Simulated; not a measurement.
# ZnCdSe2: how settings move the results

Aim, for ZnCdSe2: make a base run at the listed cell, then test the k-point mesh, then see how the k-point mesh shifted by half a step moves the results.

Program: an electronic-structure code. Level of theory: DFT PBE, scalar-relativistic, plane waves, PAW. These are calculated values, not measurements.

## 1. Starting point

Symmetry: R3m, No. 160, trigonal system. The conventional cell has a = 4.225 Å, b = 4.225 Å, c = 20.751 Å, α = 90.00°, β = 90.00°, γ = 120.00°. Zn (site symmetry 3m) has 4 Se at 2.47 to 2.55 Å as nearest neighbours. Cd (site symmetry 3m) is surrounded by 4 Se at 2.64 to 2.69 Å. Se (site symmetry 3m) has 3 Zn at 2.55 Å and 1 Cd at 2.69 Å as nearest neighbours. Se (site symmetry 3m) has 1 Zn at 2.47 Å and 3 Cd at 2.64 Å as nearest neighbours.

As a file:

```xyz
4
Lattice="2.1125 1.2196 6.9168 -2.1125 1.2196 6.9168 0.0000 -2.4393 6.9168" Properties=species:S:1:pos:R:3 pbc="T T T"
Zn    0.0000    0.0000   10.3712
Cd    0.0000    0.0000    0.0172
Se    0.0000    0.0000    2.7047
Se    0.0000    0.0000   12.8450
```

The structure comes from the Materials Project (structure only); it is used as listed.

## 2. Quick check of gap, pressure and forces

File input.yaml:

```yaml
crystal:
  lattice:
    - [2.1124767937, 1.2196390455, 6.9168359716]
    - [-2.1124767937, 1.2196390455, 6.9168359716]
    - [0.0, -2.439278091, 6.9168359716]
  atoms:
    - { symbol: Zn, position: [0.499804, 0.499804, 0.499804] }
    - { symbol: Cd, position: [0.000828, 0.000828, 0.000828] }
    - { symbol: Se, position: [0.130346, 0.130346, 0.130346] }
    - { symbol: Se, position: [0.619022, 0.619022, 0.619022] }
basis:
  ecutwfc: 420
kpoints:
  mp_grid: { grid: [6, 6, 6] }
hamiltonian:
  xc: pbe
scf:
  occupations: { method: gaussian, width: 0.1 }
output:
  forces: true
  stress: true
  eigenvalues: true
```

Log, shortened:

```text
[...]
SCF converged after 8 iterations
Free energy (F): -22514.229232 eV
[...]
E sigma→0 (E₀):  -22514.229232 eV
Entropy (-TS):   -0.000000 eV (-0.000 meV/atom)
Fermi energy:    6.861796 eV
[...]
--- Forces (eV/Å), atoms counted from 1 ---
  atom   1  Zn     0.00000000     0.00000000    -0.03141683
  atom   2  Cd     0.00000000     0.00000000     0.08354126
  atom   3  Se    -0.00000000    -0.00000000    -0.03916619
  atom   4  Se    -0.00000000    -0.00000000    -0.01296115
[...]
--- Stress (GPa, compression-positive) ---
       -0.292346       0.000000       0.000000
        0.000000      -0.292346      -0.000000
        0.000000       0.000000      -0.196384
  P = ⅓ Tr σ = -0.2604 GPa (-2.604 kbar)
--- Band table (eV; the first three rows and the last of 32) ---
[...]
```

Run time: 4.1 s. Hardware: 2 threads of an x86-64 CPU, shared host; peak memory 0.47 GiB.

Read-out: pressure -0.3 GPa, largest force 0.08 eV/Å, gap on this mesh 0.62 eV. The gap decides the next run's mesh: 9×9×9 points and a smearing of 0.02 eV.

## 3. The base run, for reference

input.yaml: that of step 2 with these lines changed.

```diff
@@ -13,3 +13,3 @@
 kpoints:
-  mp_grid: { grid: [6, 6, 6] }
+  mp_grid: { grid: [9, 9, 9] }
 hamiltonian:
@@ -17,3 +17,3 @@
 scf:
-  occupations: { method: gaussian, width: 0.1 }
+  occupations: { method: gaussian, width: 0.02 }
 output:
@@ -22 +22,2 @@
   eigenvalues: true
+  populations: true
```

Log, shortened:

```text
Warning: RAYON_NUM_THREADS=2 ignored (pool sized by the plan → 2); use --threads N
[...]
Pseudopotentials: kind: paw
Pseudopotential: Zn, paw, valence charge 12, recommended cutoff 420 eV (normal), Zn.paw
Pseudopotential: Cd, paw, valence charge 20, recommended cutoff 420 eV (normal), Cd.paw
Pseudopotential: Se, paw, valence charge 16, recommended cutoff 420 eV (normal), Se.paw
Functional definition: PBE
[...]
Crystal: 4 atoms, lattice volume = 106.926 Å³
Basis set: ecut = 420 eV, 2105 PW (Γ), FFT grids on a1−a3, a2−a3, a3, exchange–correlation on 60×60×100 points (8 copies of the dense FFT grid, shifted against one another)
Bands: 39, of which v1, the nominal top of the filled ones, is band 32 counted from 1 (31 counted from 0)
Symmetry: 6 space group operations
Space group: R3m (ITA 160), of the structure as read, at distance tolerance 4.7e-5 Å
k-points: 85 of 729 (time reversal used)
[...]
SCF iter   8: F=-22514.233978 eV  HF=-22514.233978 eV  |F-HF|=5.69e-9  |Δ(HF+E_count)|=   2.05e-7  Δρ=3.06e-6  dr2=1.20e-8  ethr=1.56e-10  ⟨swp⟩=7.8  Hψ=14633  notcnv=0
[...]
SCF converged after 8 iterations
Free energy (F): -22514.233978 eV
[...]
E sigma→0 (E₀):  -22514.233978 eV
Fermi energy:    6.854867 eV
[...]
--- Forces (eV/Å), atoms counted from 1 ---
  atom   1  Zn     0.00000000     0.00000000    -0.03258038
  atom   2  Cd     0.00000000     0.00000000     0.08297533
  atom   3  Se    -0.00000000    -0.00000000    -0.03788696
  atom   4  Se    -0.00000000    -0.00000000    -0.01250718
[...]
--- Stress (GPa, compression-positive) ---
       -0.310509       0.000000       0.000000
        0.000000      -0.310509      -0.000000
        0.000000       0.000000      -0.175422
  P = ⅓ Tr σ = -0.2655 GPa (-2.655 kbar)
--- Band table (eV; the first three rows and the last of 85) ---
[...]
--- Löwdin populations: 4 sites ---
  site symbol       q [e]
     0     Zn     10.7924
     1     Cd     18.7817
     2     Se     17.0059
     3     Se     17.0387
  spilling = 0.005957 (of n_electrons = 64.000000)
```

Run time: 9.7 s. Hardware: 2 threads of an x86-64 CPU, shared host; peak memory 0.61 GiB.

Per atom:

| atom | Löwdin electrons |
| --- | --- |
| Zn1 | 10.79 |
| Cd2 | 18.78 |
| Se3 | 17.01 |
| Se4 | 17.04 |

The Löwdin counts miss 0.38 of the 64 electrons, which the atomic orbitals do not span, so they are no charges.

Read-out: -5628.5585 eV/atom at zero smearing, pressure -0.27 GPa, largest force 0.083 eV/Å and a gap of 0.63 eV on the mesh.

## 4. K-point mesh: 3×3×3

input.yaml: that of step 3 with these lines changed.

```diff
@@ -13,3 +13,3 @@
 kpoints:
-  mp_grid: { grid: [9, 9, 9] }
+  mp_grid: { grid: [3, 3, 3] }
 hamiltonian:
@@ -22,2 +22 @@
   eigenvalues: true
-  populations: true
```

Log, shortened:

```text
Warning: RAYON_NUM_THREADS=2 ignored (pool sized by the plan → 2); use --threads N
[...]
Pseudopotentials: kind: paw
Pseudopotential: Zn, paw, valence charge 12, recommended cutoff 420 eV (normal), Zn.paw
Pseudopotential: Cd, paw, valence charge 20, recommended cutoff 420 eV (normal), Cd.paw
Pseudopotential: Se, paw, valence charge 16, recommended cutoff 420 eV (normal), Se.paw
Functional definition: PBE
[...]
Crystal: 4 atoms, lattice volume = 106.926 Å³
Basis set: ecut = 420 eV, 2105 PW (Γ), FFT grids on a1−a3, a2−a3, a3, exchange–correlation on 60×60×100 points (8 copies of the dense FFT grid, shifted against one another)
Bands: 39, of which v1, the nominal top of the filled ones, is band 32 counted from 1 (31 counted from 0)
Symmetry: 6 space group operations
Space group: R3m (ITA 160), of the structure as read, at distance tolerance 4.7e-5 Å
k-points: 6 of 27 (time reversal used)
[...]
SCF iter   1: F=—  HF=-22514.011231 eV  |F-HF|=—  |Δ(HF+E_count)|=         —  Δρ=1.68e-3  dr2=3.40e-3  ethr=1.77e-3  ⟨swp⟩=6.2  Hψ=905  notcnv=0
[...]
SCF iter   7: F=-22514.011757 eV  HF=-22514.011756 eV  |F-HF|=1.34e-7  |Δ(HF+E_count)|=   1.33e-6  Δρ=7.01e-6  dr2=8.61e-8  ethr=1.56e-10  ⟨swp⟩=5.3  Hψ=1024  notcnv=0
[...]
SCF converged after 7 iterations
Free energy (F): -22514.011757 eV
[...]
E sigma→0 (E₀):  -22514.011757 eV
Fermi energy:    6.889503 eV
[...]
--- Forces (eV/Å), atoms counted from 1 ---
  atom   1  Zn     0.00000000     0.00000000     0.01295365
  atom   2  Cd     0.00000000     0.00000000     0.13328612
  atom   3  Se    -0.00000000    -0.00000000    -0.05773630
  atom   4  Se    -0.00000000    -0.00000000    -0.08846069
[...]
--- Stress (GPa, compression-positive) ---
        0.563791       0.000000       0.000000
        0.000000       0.563791      -0.000000
        0.000000      -0.000000      -0.634078
  P = ⅓ Tr σ = 0.1645 GPa (1.645 kbar)
--- Band table (eV; the first three rows and the last of 6) ---
[...]
```

Run time: 1 s. Hardware: 2 threads of an x86-64 CPU, shared host; peak memory 0.42 GiB.

Result: -5628.5029 eV/atom at zero smearing, pressure 0.16 GPa, largest force 0.133 eV/Å and a gap of 0.60 eV on the mesh.

## 5. K-point mesh: 6×6×6

input.yaml: that of step 4 with these lines changed.

```diff
@@ -13,3 +13,3 @@
 kpoints:
-  mp_grid: { grid: [3, 3, 3] }
+  mp_grid: { grid: [6, 6, 6] }
 hamiltonian:
```

Log, shortened:

```text
Warning: RAYON_NUM_THREADS=2 ignored (pool sized by the plan → 2); use --threads N
[...]
Pseudopotentials: kind: paw
Pseudopotential: Zn, paw, valence charge 12, recommended cutoff 420 eV (normal), Zn.paw
Pseudopotential: Cd, paw, valence charge 20, recommended cutoff 420 eV (normal), Cd.paw
Pseudopotential: Se, paw, valence charge 16, recommended cutoff 420 eV (normal), Se.paw
Functional definition: PBE
[...]
Crystal: 4 atoms, lattice volume = 106.926 Å³
Basis set: ecut = 420 eV, 2105 PW (Γ), FFT grids on a1−a3, a2−a3, a3, exchange–correlation on 60×60×100 points (8 copies of the dense FFT grid, shifted against one another)
Bands: 39, of which v1, the nominal top of the filled ones, is band 32 counted from 1 (31 counted from 0)
Symmetry: 6 space group operations
Space group: R3m (ITA 160), of the structure as read, at distance tolerance 4.7e-5 Å
k-points: 32 of 216 (time reversal used)
[...]
SCF iter   1: F=—  HF=-22514.228245 eV  |F-HF|=—  |Δ(HF+E_count)|=         —  Δρ=8.71e-4  dr2=1.55e-3  ethr=1.77e-3  ⟨swp⟩=6.3  Hψ=4822  notcnv=0
[...]
SCF iter   8: F=-22514.229232 eV  HF=-22514.229232 eV  |F-HF|=4.54e-9  |Δ(HF+E_count)|=   1.82e-7  Δρ=2.88e-6  dr2=1.07e-8  ethr=1.56e-10  ⟨swp⟩=6.2  Hψ=5072  notcnv=0
[...]
SCF converged after 8 iterations
Free energy (F): -22514.229232 eV
[...]
E sigma→0 (E₀):  -22514.229232 eV
Fermi energy:    6.856347 eV
[...]
--- Forces (eV/Å), atoms counted from 1 ---
  atom   1  Zn     0.00000000     0.00000000    -0.03141636
  atom   2  Cd     0.00000000     0.00000000     0.08354141
  atom   3  Se    -0.00000000    -0.00000000    -0.03916585
  atom   4  Se    -0.00000000    -0.00000000    -0.01296077
[...]
--- Stress (GPa, compression-positive) ---
       -0.292354       0.000000       0.000000
        0.000000      -0.292354      -0.000000
        0.000000       0.000000      -0.196392
  P = ⅓ Tr σ = -0.2604 GPa (-2.604 kbar)
--- Band table (eV; the first three rows and the last of 32) ---
[...]
```

Wall time 3.4 s (2 threads of an x86-64 CPU, shared host); peak memory 0.48 GiB.

This run gives -5628.5573 eV/atom at zero smearing, pressure -0.26 GPa, largest force 0.084 eV/Å and a gap of 0.62 eV on the mesh.

## 6. K-point mesh set to 12×12×12

input.yaml: that of step 5 with these lines changed.

```diff
@@ -13,3 +13,3 @@
 kpoints:
-  mp_grid: { grid: [6, 6, 6] }
+  mp_grid: { grid: [12, 12, 12] }
 hamiltonian:
```

Log, shortened:

```text
Warning: RAYON_NUM_THREADS=2 ignored (pool sized by the plan → 2); use --threads N
[...]
Pseudopotentials: kind: paw
Pseudopotential: Zn, paw, valence charge 12, recommended cutoff 420 eV (normal), Zn.paw
Pseudopotential: Cd, paw, valence charge 20, recommended cutoff 420 eV (normal), Cd.paw
Pseudopotential: Se, paw, valence charge 16, recommended cutoff 420 eV (normal), Se.paw
Functional definition: PBE
[...]
Crystal: 4 atoms, lattice volume = 106.926 Å³
Basis set: ecut = 420 eV, 2105 PW (Γ), FFT grids on a1−a3, a2−a3, a3, exchange–correlation on 60×60×100 points (8 copies of the dense FFT grid, shifted against one another)
Bands: 39, of which v1, the nominal top of the filled ones, is band 32 counted from 1 (31 counted from 0)
Symmetry: 6 space group operations
Space group: R3m (ITA 160), of the structure as read, at distance tolerance 4.7e-5 Å
k-points: 189 of 1728 (time reversal used)
[...]
SCF iter   1: F=—  HF=-22514.233426 eV  |F-HF|=—  |Δ(HF+E_count)|=         —  Δρ=9.37e-4  dr2=1.83e-3  ethr=1.77e-3  ⟨swp⟩=6.3  Hψ=28393  notcnv=0
[...]
SCF iter   8: F=-22514.234319 eV  HF=-22514.234319 eV  |F-HF|=6.11e-9  |Δ(HF+E_count)|=   2.08e-7  Δρ=3.12e-6  dr2=1.25e-8  ethr=1.56e-10  ⟨swp⟩=6.2  Hψ=30069  notcnv=0
[...]
SCF converged after 8 iterations
Free energy (F): -22514.234319 eV
[...]
E sigma→0 (E₀):  -22514.234319 eV
Fermi energy:    6.854693 eV
[...]
--- Forces (eV/Å), atoms counted from 1 ---
  atom   1  Zn     0.00000000     0.00000000    -0.03270401
  atom   2  Cd     0.00000000     0.00000000     0.08311484
  atom   3  Se    -0.00000000    -0.00000000    -0.03774912
  atom   4  Se    -0.00000000    -0.00000000    -0.01266068
[...]
--- Stress (GPa, compression-positive) ---
       -0.311053       0.000000       0.000000
        0.000000      -0.311053       0.000000
        0.000000       0.000000      -0.172633
  P = ⅓ Tr σ = -0.2649 GPa (-2.649 kbar)
--- Band table (eV; the first three rows and the last of 189) ---
[...]
```

It took 19 s on 2 threads of an x86-64 CPU, shared host; peak memory 0.85 GiB.

This run gives -5628.5586 eV/atom at zero smearing, pressure -0.26 GPa, largest force 0.083 eV/Å and a gap of 0.63 eV on the mesh.

## 7. Summary: the k-point mesh

Energies are per atom, extrapolated to zero smearing, and count from the run at 12×12×12. Pressure is positive in compression.

| mesh | ΔE (meV/atom) | pressure (GPa) | largest change of a force component (eV/Å) | gap on the mesh (eV) | irreducible points | SCF cycles | CPU time |
| --- | --- | --- | --- | --- | --- | --- | --- |
| 3×3×3 | 55.6 | 0.16 | 0.076 | 0.601 | 6 | 7 | 1.8 s |
| 6×6×6 | 1.27 | -0.26 | 0.001 | 0.624 | 32 | 8 | 6.6 s |
| 9×9×9 | 0.09 | -0.27 | 0.000 | 0.625 | 85 | 8 | 19 s |
| 12×12×12 | 0.00 | -0.26 | 0.000 | 0.625 | 189 | 8 | 37 s |

The times were taken beside other jobs on the same host; read them as orders of magnitude.

## 8. K-point mesh shifted by half a step set to 6×6×6

input.yaml: that of step 6 with these lines changed.

```diff
@@ -13,3 +13,3 @@
 kpoints:
-  mp_grid: { grid: [12, 12, 12] }
+  mp_grid: { grid: [6, 6, 6], shift: [0.5, 0.5, 0.5] }
 hamiltonian:
```

Log, shortened:

```text
Warning: RAYON_NUM_THREADS=2 ignored (pool sized by the plan → 2); use --threads N
[...]
Pseudopotentials: kind: paw
Pseudopotential: Zn, paw, valence charge 12, recommended cutoff 420 eV (normal), Zn.paw
Pseudopotential: Cd, paw, valence charge 20, recommended cutoff 420 eV (normal), Cd.paw
Pseudopotential: Se, paw, valence charge 16, recommended cutoff 420 eV (normal), Se.paw
Functional definition: PBE
[...]
Crystal: 4 atoms, lattice volume = 106.926 Å³
Basis set: ecut = 420 eV, 2105 PW (Γ), FFT grids on a1−a3, a2−a3, a3, exchange–correlation on 60×60×100 points (8 copies of the dense FFT grid, shifted against one another)
Bands: 39, of which v1, the nominal top of the filled ones, is band 32 counted from 1 (31 counted from 0)
Symmetry: 6 space group operations
Space group: R3m (ITA 160), of the structure as read, at distance tolerance 4.7e-5 Å
k-points: 28 of 216 (time reversal used)
[...]
SCF iter   1: F=—  HF=-22514.228625 eV  |F-HF|=—  |Δ(HF+E_count)|=         —  Δρ=8.85e-4  dr2=1.60e-3  ethr=1.77e-3  ⟨swp⟩=6.2  Hψ=4203  notcnv=0
[...]
SCF iter   8: F=-22514.229618 eV  HF=-22514.229618 eV  |F-HF|=4.75e-9  |Δ(HF+E_count)|=   1.85e-7  Δρ=2.98e-6  dr2=1.13e-8  ethr=1.56e-10  ⟨swp⟩=6.1  Hψ=4443  notcnv=0
[...]
SCF converged after 8 iterations
Free energy (F): -22514.229618 eV
[...]
E sigma→0 (E₀):  -22514.229618 eV
Fermi energy:    6.961857 eV
[...]
--- Forces (eV/Å), atoms counted from 1 ---
  atom   1  Zn     0.00000000     0.00000000    -0.03180836
  atom   2  Cd     0.00000000     0.00000000     0.08323000
  atom   3  Se    -0.00000000    -0.00000000    -0.03925135
  atom   4  Se    -0.00000000    -0.00000000    -0.01217112
[...]
--- Stress (GPa, compression-positive) ---
       -0.289782       0.000000       0.000000
        0.000000      -0.289782       0.000000
        0.000000       0.000000      -0.193948
  P = ⅓ Tr σ = -0.2578 GPa (-2.578 kbar)
--- Band table (eV; the first three rows and the last of 28) ---
[...]
```

Run time: 4.3 s. Hardware: 2 threads of an x86-64 CPU, shared host; peak memory 0.47 GiB.

This run gives -5628.5574 eV/atom at zero smearing, pressure -0.26 GPa, largest force 0.083 eV/Å and a gap of 0.86 eV on the mesh.

## 9. Outcome

| quantity | value |
| --- | --- |
| base run | pressure -0.3 GPa, largest force 0.08 eV/Å, gap on the mesh 0.63 eV |
| k-point mesh: within 10 and 1 meV/atom of 12×12×12 from | 6×6×6; 9×9×9 |
| k-point mesh shifted by half a step: 6×6×6 | pressure -0.3 GPa, gap on the mesh 0.86 eV |

**Reading.** In the sweep of the k-point mesh, 9×9×9 already comes within 1 meV/atom of the reference, and so do all later runs, at about 0.51 of the reference's time. The reference is only the best run made, not a proven limit. A mesh shows the true gap only if it holds both band edges, so the gap need not fall steadily as the mesh grows. The energy moves one way along this series. Forces stay within 0.01 eV/Å of the reference from 6×6×6 on.
